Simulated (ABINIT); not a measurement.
# HgSe (F-43m) in ABINIT: a series of runs, part 2 of 2

ABINIT 10.8.3 (patched build). The steps go on from the part before.

## (3) Single point, PBEsol (cell relaxed)

File run.abi:

```
pp_dirpath "./"
pseudos "Hg.upf, Se.upf"

acell 3*1.0 Angstrom
rprim
     0.0000000000     3.0662042200     3.0662042200
     3.0662042200     0.0000000000     3.0662042200
     3.0662042200     3.0662042200     0.0000000000
ntypat 2
znucl 80 34
natom 2
typat 1 2
xcart
     0.0000000000     0.0000000000     0.0000000000
     4.5993063300     4.5993063300     4.5993063300 Angstrom
chkprim 0
chksymtnons 0
tolsym 1.0e-6

ecut 43.0

kptopt 1
ngkpt 6 6 6
nshiftk 1
shiftk 0.0 0.0 0.0

ixc -116133

nband 22
occopt 3
tsmear 0.05 eV

nstep 100
tolvrs 1.0e-10

iomode 3
prtwf 0
prteig 0
prtebands 0
prtden 1
prtvha 1
prtvclmb 1
prtpot 1
prtelf 1
```

Potentials or basis: PseudoDojo NC SR PBEsol v0.4.1 standard.

The run is started by

```sh
mpirun --bind-to none -np 4 abinit run.abi > log 2>&1
```

run.abo:

```text
.Version 10.8.3 of ABINIT
 Symmetries : space group F-4 3 m (#216); Bravais cF (face-center cubic)
================================================================================
 Values of the parameters that define the memory need of the present run
     intxc =       0    ionmov =       0      iscf =       7    lmnmax =       7
     lnmax =       7     mgfft =      50  mpssoang =       4    mqgrid =    3001
     natom =       2  nloc_mem =       1    nspden =       1   nspinor =       1
    nsppol =       1      nsym =      24    n1xccc =    2501    ntypat =       2
    occopt =       3   xclevel =       2
       mpw =        5261          nfft =      125000          nkpt =          16
================================================================================
================================================================================

--------------------------------------------------------------------------------
------------- Echo of variables that govern the present computation ------------
--------------------------------------------------------------------------------
 -outvars: echo values of preprocessed input variables --------
            acell      1.8897261259E+00  1.8897261259E+00  1.8897261259E+00 Bohr
              amu      2.00590000E+02  7.89600000E+01
          chkprim           0
      chksymtnons           0
             ecut      4.30000000E+01 Hartree
              ixc     -116133
         kptrlatt        6    0    0      0    6    0      0    0    6
          kptrlen      4.91661490E+01
            natom           2
            nband          22
            ngfft          50      50      50
             nkpt          16
            nstep         100
             nsym          24
           ntypat           2
           occopt           3
        prtebands           0
           prteig           0
           prtelf           1
           prtpot           1
         prtvclmb           1
           prtvha           1
            prtwf           0
            rprim      0.0000000000E+00  3.0662042200E+00  3.0662042200E+00
                       3.0662042200E+00  0.0000000000E+00  3.0662042200E+00
                       3.0662042200E+00  3.0662042200E+00  0.0000000000E+00
          spgroup         216
           tolsym      1.00000000E-06
           tolvrs      1.00000000E-10
           tsmear      1.83746611E-03 Hartree
            typat      1  2
           xangst      0.0000000000E+00  0.0000000000E+00  0.0000000000E+00
                       4.5993063300E+00  4.5993063300E+00  4.5993063300E+00
            xcart      0.0000000000E+00  0.0000000000E+00  0.0000000000E+00
                       8.6914293329E+00  8.6914293329E+00  8.6914293329E+00
             xred      0.0000000000E+00  0.0000000000E+00  0.0000000000E+00
                       7.5000000000E-01  7.5000000000E-01  7.5000000000E-01
            znucl       80.00000   34.00000

================================================================================

 chkinp: Checking input parameters for consistency.

================================================================================
== DATASET  1 ==================================================================

--- !DatasetInfo
iteration_state: {dtset: 1, }
dimensions: {natom: 2, nkpt: 16, mband: 22, nsppol: 1, nspinor: 1, nspden: 1, mpw: 5261, }
cutoff_energies: {ecut:  43.0, pawecutdg:  -1.0, }
electrons: {nelect:   3.60000000E+01, charge:   0.00000000E+00, occopt:   3.00000000E+00, tsmear:   1.83746611E-03, }
meta: {optdriver: 0, ionmov: 0, optcell: 0, iscf: 7, paral_kgb: 0, }
...

 Real(R)+Recip(G) space primitive vectors, cartesian coordinates (Bohr,Bohr^-1):
 R(1)=  0.0000000  5.7942862  5.7942862  G(1)= -0.0862919  0.0862919  0.0862919
 R(2)=  5.7942862  0.0000000  5.7942862  G(2)=  0.0862919 -0.0862919  0.0862919
 R(3)=  5.7942862  5.7942862  0.0000000  G(3)=  0.0862919  0.0862919 -0.0862919
[... 70 lines left out ...]
lattice_volume:   3.8907187E+02
convergence: {deltae:  1.478E-12, res2:  1.138E-12, residm:  7.686E-08, diffor: null, }
etotal    :  -2.87676547E+02
entropy   :   0.00000000E+00
fermie    :   1.62287488E-01
cartesian_stress_tensor: # hartree/bohr^3
- [  1.71415116E-07,   0.00000000E+00,   0.00000000E+00, ]
- [  0.00000000E+00,   1.71415116E-07,   0.00000000E+00, ]
- [  0.00000000E+00,   0.00000000E+00,   1.71415116E-07, ]
pressure_GPa:  -5.0432E-03
xred      :
- [  0.0000E+00,   0.0000E+00,   0.0000E+00, Hg]
- [  7.5000E-01,   7.5000E-01,   7.5000E-01, Se]
cartesian_forces: # hartree/bohr
- [  2.32353488E-29,   2.32353488E-29,  -6.97060463E-29, ]
- [ -2.32353488E-29,  -2.32353488E-29,   6.97060463E-29, ]
force_length_stats: {min:   7.70629337E-29, max:   7.70629337E-29, mean:   7.70629337E-29, }
...

 Integrated electronic density in atomic spheres:
 ------------------------------------------------
 Atom  Sphere_radius  Integrated_density
    1        2.00000         16.50414874
    2        2.00000         13.20165292
================================================================================

 ----iterations are completed or convergence reached----

 Mean square residual over all n,k,spin=   37.743E-11; max=  76.862E-09
 reduced coordinates (array xred) for    2 atoms
       0.000000000000      0.000000000000      0.000000000000
       0.750000000000      0.750000000000      0.750000000000
 rms dE/dt=  3.8080E-28; max dE/dt=  5.3853E-28; dE/dt below (all hartree)
    1       0.000000000000      0.000000000000      0.000000000000
    2      -0.000000000000     -0.000000000000      0.000000000000

 cartesian coordinates (angstrom) at end:
    1      0.00000000000000     0.00000000000000     0.00000000000000
    2      4.59930633000000     4.59930633000000     4.59930633000000

 cartesian forces (hartree/bohr) at end:
    1      0.00000000000000     0.00000000000000    -0.00000000000000
    2     -0.00000000000000    -0.00000000000000     0.00000000000000
 frms,max,avg= 4.4492306E-29 6.9706046E-29   0.000E+00  0.000E+00  0.000E+00 h/b

 cartesian forces (eV/Angstrom) at end:
    1      0.00000000000000     0.00000000000000    -0.00000000000000
    2     -0.00000000000000    -0.00000000000000     0.00000000000000
 frms,max,avg= 2.2878863E-27 3.5844290E-27   0.000E+00  0.000E+00  0.000E+00 e/A
 length scales=  1.889726125908  1.889726125908  1.889726125908 bohr
              =  1.000000000000  1.000000000000  1.000000000000 angstroms
 Fermi (or HOMO) energy (hartree) =   0.16229   Average Vxc (hartree)=  -0.35855
 Eigenvalues (hartree) for nkpt=  16  k points:
 kpt#   1, nband= 22, wtk=  0.00463, kpt=  0.0000  0.0000  0.0000 (reduced coord)
  -4.05190   -2.15136   -2.15136   -2.15136   -1.58515   -1.58515   -1.58515   -1.58503
  -1.58503   -0.32851   -0.09695   -0.09695   -0.09695   -0.07088   -0.07088    0.12162
   0.16089    0.16089    0.16089    0.36153    0.36153    0.36153
      occupation numbers for kpt#   1
   2.00000    2.00000    2.00000    2.00000    2.00000    2.00000    2.00000    2.00000
   2.00000    2.00000    2.00000    2.00000    2.00000    2.00000    2.00000    2.00000
   1.36397    1.36397    1.36397    0.00000    0.00000    0.00000
 prteigrs : prtvol=0 or 1, do not print more k-points.

--- !EnergyTerms
iteration_state     : {dtset: 1, }
comment             : Components of total free energy in Hartree
kinetic             :  1.26010897481302E+02
hartree             :  8.91685897657313E+01
xc                  : -5.13981811235222E+01
Ewald energy        : -1.51912953839222E+02
psp_core            :  5.52422869795388E+00
local_psp           : -2.58498374810601E+02
non_local_psp       : -4.65707161235658E+01
internal            : -2.87676509951924E+02
'-kT*entropy'       : -3.73785368941772E-05
total_energy        : -2.87676547330461E+02
total_energy_eV     : -7.82807764331941E+03
band_energy         : -3.78678441413022E+01
...

 Cartesian components of stress tensor (hartree/bohr^3)
  sigma(1 1)=  1.71415116E-07  sigma(3 2)=  0.00000000E+00
  sigma(2 2)=  1.71415116E-07  sigma(3 1)=  0.00000000E+00
  sigma(3 3)=  1.71415116E-07  sigma(2 1)=  0.00000000E+00

-Cartesian components of stress tensor (GPa)         [Pressure= -5.0432E-03 GPa]
- sigma(1 1)=  5.04320684E-03  sigma(3 2)=  0.00000000E+00
- sigma(2 2)=  5.04320684E-03  sigma(3 1)=  0.00000000E+00
- sigma(3 3)=  5.04320684E-03  sigma(2 1)=  0.00000000E+00

== END DATASET(S) ==============================================================
================================================================================

 -outvars: echo values of variables after computation  --------
            acell      1.8897261259E+00  1.8897261259E+00  1.8897261259E+00 Bohr
           etotal     -2.8767654733E+02
            fcart      2.3235348756E-29  2.3235348756E-29 -6.9706046268E-29
                      -2.3235348756E-29 -2.3235348756E-29  6.9706046268E-29
            rprim      0.0000000000E+00  3.0662042200E+00  3.0662042200E+00
                       3.0662042200E+00  0.0000000000E+00  3.0662042200E+00
                       3.0662042200E+00  3.0662042200E+00  0.0000000000E+00
           strten      1.7141511641E-07  1.7141511641E-07  1.7141511641E-07
                       0.0000000000E+00  0.0000000000E+00  0.0000000000E+00
           xangst      0.0000000000E+00  0.0000000000E+00  0.0000000000E+00
                       4.5993063300E+00  4.5993063300E+00  4.5993063300E+00
             xred      0.0000000000E+00  0.0000000000E+00  0.0000000000E+00
                       7.5000000000E-01  7.5000000000E-01  7.5000000000E-01
 Calculation completed.
```

Hardware: 4 MPI ranks of Arm Neoverse V2, shared host.

What came out:

| Item | Value |
| --- | --- |
| Free energy | -7828.0776 eV |
| Pressure | 0.0 GPa |
| Band gap on the k mesh | none (metal or under the smearing width) |
| Valence electrons inside the program's atomic spheres | Hg 16.50; Se 13.20 |

Spin-orbit coupling is left out, which matters for the levels of Hg.
